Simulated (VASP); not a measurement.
# MgSe (F-43m) in VASP: further runs

One crystal, MgSe, is run at these levels: PBE; tasks: single point.

Everything below comes from runs of VASP 6.6.1. Logs are shortened: lines on timing, memory, paths and dates and some standing lists are left out, and cuts for length are marked.

### Step 1. Starting point

It takes space group F-43m (No. 216, cubic). The conventional cell has a = 5.938 Å, b = 5.938 Å, c = 5.938 Å, α = 90.00°, β = 90.00°, γ = 90.00°. Se (site symmetry -43m) is surrounded by 4 Mg at 2.57 Å. Mg (site symmetry -43m) has 4 Se at 2.57 Å as nearest neighbours.

The cell comes from a database or a generator and needn't be the stable form of this composition.

### Step 2. Single point, PBE

File INCAR:

```
SYSTEM = MgSe
  PREC = Accurate
  ENCUT = 900
  EDIFF = 1E-6
  ISMEAR = 0
  SIGMA = 0.05
  LREAL = .False.
  LASPH = .True.
  NELM = 100
  ALGO = Normal
  ISIF = 2
  LWAVE = .False.
  LCHARG = .False.
  GGA = PE
  ADDGRID = .False.
```

File KPOINTS:

```
Automatic mesh
0
Gamma
  5 5 5
  0 0 0
```

File POSCAR:

```
MgSe
1.0
    0.0000000000      2.9689276942      2.9689276942
    2.9689276942      0.0000000000      2.9689276942
    2.9689276942      2.9689276942      0.0000000000
Se Mg
1 1
Direct
    0.7640400000      0.7256430000      0.7581020000
    0.0099630000     -0.0140250000     -0.0074410000
```

Potentials or basis: VASP PAW PBE potentials, release 64 (Se, Mg).

Started as:

```
$ cat potpaw_PBE.64/Se/POTCAR potpaw_PBE.64/Mg/POTCAR > POTCAR
$ mpirun -np 1 vasp_std > vasp.out
```

OUTCAR:

```text
SYSTEM = MgSe
   PREC = Accurate
   ENCUT = 900
   EDIFF = 1E-6
   ISMEAR = 0
   LREAL = .False.
   LASPH = .True.
   NELM = 100
   ISIF = 2
   GGA = PE

 Found     63 irreducible k-points:

 Following reciprocal coordinates:
            Coordinates               Weight
  0.000000  0.000000  0.000000      1.000000
  0.200000  0.000000  0.000000      2.000000
  0.000000  0.200000  0.000000      2.000000
  0.000000  0.000000  0.200000      2.000000
  0.200000  0.200000  0.200000      2.000000
  0.400000  0.000000  0.000000      2.000000
   k-points           NKPTS =     63   k-points in BZ     NKDIM =     63   number of bands    NBANDS=      8
   number of dos      NEDOS =    301   number of ions     NIONS =      2
   total plane-waves  NPLWV =  74088
   dimension x,y,z NGX =    42 NGY =   42 NGZ =   42
   dimension x,y,z NGXF=    84 NGYF=   84 NGZF=   84
   ions per type =               1   1
   NGX,Y,Z   is equivalent  to a cutoff of  16.63, 16.63, 16.63 a.u.
   NGXF,Y,Z  is equivalent  to a cutoff of  33.26, 33.26, 33.26 a.u.
 SYSTEM =  MgSe
   PREC   = accura    normal or accurate (medium, high low for compatibility)
   ISTART =      0    job   : 0-new  1-cont  2-samecut
   ICHARG =      2    charge: 1-file 2-atom 10-const
   ISPIN  =      1    spin polarized calculation?
   LNONCOLLINEAR =      F non collinear calculations
   LSORBIT =      F    spin-orbit coupling
   LASPH  =      T    aspherical Exc in radial PAW
   ENCUT  =  900.0 eV  66.15 Ry    8.13 a.u.  10.27 10.27 10.27*2*pi/ulx,y,z
   NELM   =    100;   NELMIN=  2; NELMDL= -5     # of ELM steps
   EDIFF  = 0.1E-05   stopping-criterion for ELM
   LREAL  =      F    real-space projection
   EDIFFG = 0.1E-04   stopping-criterion for IOM
   NSW    =      0    number of steps for IOM
   IBRION =     -1    ionic relax: 0-MD 1-quasi-New 2-CG
   NFREE  =      0    steps in history (QN), initial steepest desc. (CG)
   ISIF   =      2    stress and relaxation
   ISYM   =      2    0-nonsym 1-usesym 2-fastsym
   POTIM  = 0.5000    time-step for ionic-motion
   TEBEG  =    0.0;   TEEND  =   0.0 temperature during run
   PSTRESS=    0.0 pullay stress
   NELECT =       8.0000    total number of electrons
   NUPDOWN=      -1.0000    fix difference up-down
   EMIN   =  10.00;   EMAX   =-10.00  energy-range for DOS
   EFERMI =   0.00;   METHOD = LEGACY
   ISMEAR =     0;   SIGMA  =   0.05  broadening in eV -4-tet -1-fermi 0-gaus
   EFERMI_NEDOS =   21; number of points for ismear=-14 and -15
   IALGO  =     38    algorithm
   IMIX   =      4    mixing-type and parameters
     AMIX     =   0.40;   BMIX     =  1.00
     AMIX_MAG =   1.60;   BMIX_MAG =  1.00
  volume/ion in A,a.u.               =      26.17       176.60
  Fermi-wavevector in a.u.,A,eV,Ry     =   0.875310  1.654096 10.424342  0.766168
  Thomas-Fermi vector in A             =   1.994963
   LORBIT       =      0    0 simple, 1 ext, 2 COOP (PROOUT), +10 PAW based schemes
   GGA     = PE    functional components
   LHFCALC =     F    Hartree Fock is set to
   AEXX    =    0.0000 exact exchange contribution
   IVDW    =     0    specifies the selected vdW correction
   LEPSILON=     F    determine dielectric tensor
   LRPA    =     F    only Hartree local field effects (RPA)
 non-spin polarized calculation
 Gauss-broadening in eV      SIGMA  =   0.05
  energy-cutoff  :      900.00
  volume of cell :       52.34
 maximum number of plane-waves:      3220
 NGX is ok and might be reduce to    42
   NGX = 21   NGY = 21   NGZ = 21

 number of electron       8.0000000 magnetization

 Free energy of the ion-electron system (eV)
  ---------------------------------------------------
  ext. energy  EPLUGINS =         0.00000000
  ---------------------------------------------------
  free energy    TOTEN  =        -7.49993153 eV

  energy without entropy =       -7.49993153  energy(sigma->0) =       -7.49993153

 E-fermi :   1.0456     XC(G=0):  -8.1978

 val. band max:        0.7826185531   @ k =   0.0000   0.0000   0.0000
 cond. band min:       3.3565423842   @ k =   0.0000   0.0000   0.0000
 fundamental gap:      2.5739238310
 Fermi energy:         1.0456124708

 k-point     1 :       0.0000    0.0000    0.0000
  band No.  band energies     occupation
      1     -10.9165      2.00000
      2       0.6235      2.00000
      3       0.6900      2.00000
      4       0.7826      2.00000
      5       3.3565      0.00000
      6       7.8085      0.00000
      7       7.8245      0.00000
      8       7.8419      0.00000

 k-point     2 :       0.2000    0.0000    0.0000
  band No.  band energies     occupation
      1     -10.7394      2.00000
      2      -0.7965      2.00000
      3       0.4865      2.00000
      4       0.6164      2.00000
      5       4.6658      0.00000
      6       7.6745      0.00000
      7       8.0609      0.00000
      8       8.1588      0.00000

 k-point     3 :       0.0000    0.2000    0.0000
  band No.  band energies     occupation
      1     -10.7377      2.00000
      2      -0.8545      2.00000
      3       0.5325      2.00000
      4       0.6369      2.00000
      5       4.6664      0.00000
      6       7.6775      0.00000
      7       8.0903      0.00000
      8       8.1788      0.00000

 k-point     4 :       0.0000    0.0000    0.2000
  band No.  band energies     occupation
      1     -10.7407      2.00000
      2      -0.7495      2.00000
      3       0.4883      2.00000
      4       0.5606      2.00000
      5       4.6652      0.00000
      6       7.6828      0.00000
      7       8.0558      0.00000
      8       8.1146      0.00000

 k-point     5 :       0.2000    0.2000    0.2000
  band No.  band energies     occupation
      1     -10.7378      2.00000
      2      -0.8504      2.00000
      3       0.5278      2.00000
      4       0.6368      2.00000
      5       4.6664      0.00000
      6       7.6767      0.00000
      7       8.0864      0.00000
      8       8.1796      0.00000

 k-point     6 :       0.4000    0.0000    0.0000
  band No.  band energies     occupation
      1     -10.4162      2.00000
      2      -2.2875      2.00000
      3       0.2905      2.00000
      4       0.4188      2.00000
      5       4.9629      0.00000
      6       7.6567      0.00000
      7       7.7992      0.00000
      8       8.7457      0.00000

 [... further k-points ...]

------------------------ aborting loop because EDIFF is reached ----------------------------------------

  FORCE on cell =-STRESS in cart. coord.  units (eV):
  Direction    XX          YY          ZZ          XY          YZ          ZX
  --------------------------------------------------------------------------------------
  -------------------------------------------------------------------------------------
  Total        0.4762541      0.4483225      0.4753033     -0.0981944      0.0770939      0.3428207
  in kB       14.5787568     13.7237330     14.5496493     -3.0058567      2.3599453     10.4941866
  external PRESSURE =      14.2840464 kB  Pullay stress =       0.0000000 kB

 VOLUME and BASIS-vectors are now :
 -----------------------------------------------------------------------------
  energy-cutoff  :      900.00
  volume of cell :       52.34
      direct lattice vectors                 reciprocal lattice vectors
     0.000000000  2.968927694  2.968927694    -0.168410972  0.168410972  0.168410972
     2.968927694  0.000000000  2.968927694     0.168410972 -0.168410972  0.168410972
     2.968927694  2.968927694  0.000000000     0.168410972  0.168410972 -0.168410972

 POSITION                                       TOTAL-FORCE (eV/Angst)
 -----------------------------------------------------------------------------------
      4.40513      4.51913      4.42276        -0.061634     -0.292941      0.080644
      5.87412      2.97642      2.95687         0.061634      0.292941     -0.080644
 -----------------------------------------------------------------------------------
    total drift:                               -0.000002      0.000006     -0.000003

  FREE ENERGIE OF THE ION-ELECTRON SYSTEM (eV)
  ---------------------------------------------------
  free  energy   TOTEN  =        -7.4999315272 eV

  energy  without entropy=       -7.4999315272  energy(sigma->0) =       -7.49993153
```

Run time: 28 s. Hardware: 1 thread of Intel Xeon 6975P-C (Granite Rapids), shared host; peak memory 0.3 GiB.

These settings aren't checked as converged: the numbers below hold their error.

What came out:

| Property | Result |
| --- | --- |
| Free energy | -7.4999 eV |
| Pressure | 1.4 GPa |
| Largest force | 0.310 eV/Å |
| Band gap on the k mesh | 2.57 eV, direct |

### Step 3. Single point, PBE

Changes to INCAR since step 2:

```diff
@@ -2,3 +2,3 @@
   PREC = Accurate
-  ENCUT = 900
+  ENCUT = 460
   EDIFF = 1E-6
```

File KPOINTS:

```
Automatic mesh
0
Gamma
  7 7 7
  0 0 0
```

File POSCAR:

```
MgSe
1.0
    0.0000000000      2.9689276942      2.9689276942
    2.9689276942      0.0000000000      2.9689276942
    2.9689276942      2.9689276942      0.0000000000
Se Mg
1 1
Direct
    0.7500000000      0.7500000000      0.7500000000
    0.0000000000      0.0000000000      0.0000000000
```

Potentials or basis: VASP PAW PBE potentials, release 64 (Se, Mg).

Started as:

```
$ cat potpaw_PBE.64/Se/POTCAR potpaw_PBE.64/Mg/POTCAR > POTCAR
$ mpirun -np 1 vasp_std > vasp.out
```

Wall time 4.8 s (1 thread of Intel Xeon 6975P-C (Granite Rapids), shared host); peak memory 0.16 GiB.

These settings aren't checked as converged: the numbers below hold their error.

Results:

| Item | Value |
| --- | --- |
| Free energy | -7.5136 eV |
| Pressure | 1.3 GPa |
| Band gap on the k mesh | 2.66 eV, direct |
